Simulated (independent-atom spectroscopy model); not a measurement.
## Sn₂OF₂: microprobe k-ratios

Material: Sn₂OF₂, density 5.129 g/cm³ (from a cell in the Crystallography Open Database). k-ratios are calculated against notional pure-element standards by Monte Carlo with 8000 tracks; absorption is included, secondary fluorescence is not, and H to Be give no line. Absorption of lines under 1 keV comes from tables that are poor there, so their k-ratios are uncertain by tens of per cent; lines near an edge of the matrix are ill-defined too.

Beam 10 keV at normal incidence, take-off angle 52.5°.

| line | mass share (%) | k-ratio | k / mass fraction | escaping fraction | mean depth (nm) |
| --- | --- | --- | --- | --- | --- |
| Sn Lα | 81.5 | 0.751 | 0.92 | 0.96 | 150 |
| O Kα | 5.5 | 0.0490 | 0.89 | 0.55 | 190 |
| F Kα | 13.0 | 0.0763 | 0.59 | 0.40 | 190 |

Run: 0.30 s of CPU time on 1 thread of Intel(R) Xeon(R) Processor @ 2.60GHz (shared host), peak memory 0.87 GiB. The time includes the standards where they had not yet been cached.
